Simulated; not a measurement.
Method: DFT PBE, scalar-relativistic, plane waves, PAW. Settings: cutoff 420 eV, Γ-centred meshes spaced at most about 0.3 Å⁻¹ (2π included), Gaussian smearing. No spin polarisation in the final relaxations.

All energies are static (0 K, no zero-point motion). Lower structures may exist.

Question: Which of these relaxed structures of In2O3 is the lowest in energy?
A.

```xyz
5
Lattice="-1.8228 1.8228 5.9267 1.8228 -1.8228 5.9267 1.8228 1.8228 -5.9267" Properties=species:S:1:pos:R:3 pbc="T T T"
In    0.0000    1.8228    4.6455
In    0.0000    1.8228    1.2812
O     0.0000    0.0000    9.7525
O     0.0000    0.0000    2.1009
O     0.0000    0.0000    5.9267
```

B.

```xyz
10
Lattice="2.7882 1.6098 4.9179 -2.7882 1.6098 4.9179 0.0000 -3.2195 4.9179" Properties=species:S:1:pos:R:3 pbc="T T T"
In    0.0000    0.0000    5.2708
In    0.0000    0.0000    2.1060
In    0.0000    0.0000    9.4829
In    0.0000    0.0000   12.6476
O    -1.1341    1.6098    8.6063
O    -0.8270   -1.7871    8.6063
O     1.9612    0.1773    8.6063
O     1.1341   -1.6098    6.1473
O     0.8270    1.7871    6.1473
O    -1.9612   -0.1773    6.1473
```

C.

```xyz
5
Lattice="1.7744 1.0245 6.3920 -1.7744 1.0245 6.3920 0.0000 -2.0489 6.3920" Properties=species:S:1:pos:R:3 pbc="T T T"
In    0.0000    0.0000   12.1115
In    0.0000    0.0000    2.4819
O     0.0000    0.0000   18.6653
O     0.0000    0.0000   14.3391
O     0.0000    0.0000    9.9445
```

Answer: B. It has the corundum type, space group R-3c (No. 167); the next, C, with space group R3m (No. 160), lies 64 meV/atom higher. Counting O atoms around In (those within 1.25 times the shortest such distance or 1.15 times the sum of covalent radii; a slash parts the counts of unlike sites), the lowest has In 6 and the next has In 5/6.

A magnetic state wasn't ruled out in cells without spin, among them R3m, I-4m2. The R-3c cell at 13.2 Å³/atom was relaxed from a cell as deposited in COD. With atoms moved at random, R-3c came back. Other cells relaxed within their symmetry can be saddle points. Some candidate types were left out of the draw beforehand, so a known form may be missing.

Timing: 3 of the runs behind this (PBE cell relaxation; inputs of 5 to 10 atoms) took 28 s to 2.2 min of wall time each, on one thread of Intel Xeon 6975P-C (Granite Rapids). Launch command: `dft run input.yaml --threads 1 --pin off --max-ram 2560MiB --backend cpu --events-out ev --progress --plain --runs-dir out`. The hosts were shared, and the program was a development build.
